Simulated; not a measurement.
# FeSi (P2_13): equation of state

Aim: energy against volume of FeSi in PBEsol, for its equilibrium volume and stiffness.

Everything below comes from runs of the program. Logs are shortened: lines on timing, memory, paths and dates and some standing lists are left out, and cuts for length are marked.

### Step 1. The crystal as given

The structure is cubic, space group P2_13 (No. 198). Conventional cell: a = 4.551 Å, b = 4.551 Å, c = 4.551 Å, α = 90.00°, β = 90.00°, γ = 90.00°. Fe (site symmetry 3) is surrounded by 7 Si at 2.32 to 2.55 Å. Si (site symmetry 3) has 7 Fe at 2.32 to 2.55 Å as nearest neighbours.

### Step 2. Equation of state, PBEsol, collinear spin, ferromagnetic start

Potentials or basis: all-electron LAPW, scalar-relativistic.

This step only gathers the single runs of the series.

Results:

- Equilibrium volume: 10.61 Å³/atom (rough: see the caveat)
- Bulk modulus at fixed shape and positions: 252 GPa (rough)

Energy against volume, from the lowest point:
| volume (Å³/atom) | energy (meV/atom) |
| --- | --- |
| 11.073 | 0.00 |
| 11.309 | 15.66 |
| 11.544 | 37.19 |
| 11.780 | 63.93 |
| 12.016 | 90.90 |
| 12.251 | 121.55 |
| 12.487 | 155.76 |

Caveat: the fit is doubtful: noisy points or a state that changes with volume; the minimum lies near or beyond the end of the volumes run; the cell was scaled at fixed shape and fractional positions, which overstates the stiffness of a crystal with free parameters, most of all of layers and chains; the starting moments weren't kept.

Run time: a run of the PBEsol equation of state behind this (8 atoms in its input) needed 27 min (wall time) on 4 threads of Intel Xeon at 2.5 GHz (Skylake/Cascade Lake). The host was shared, and the program was a development build.
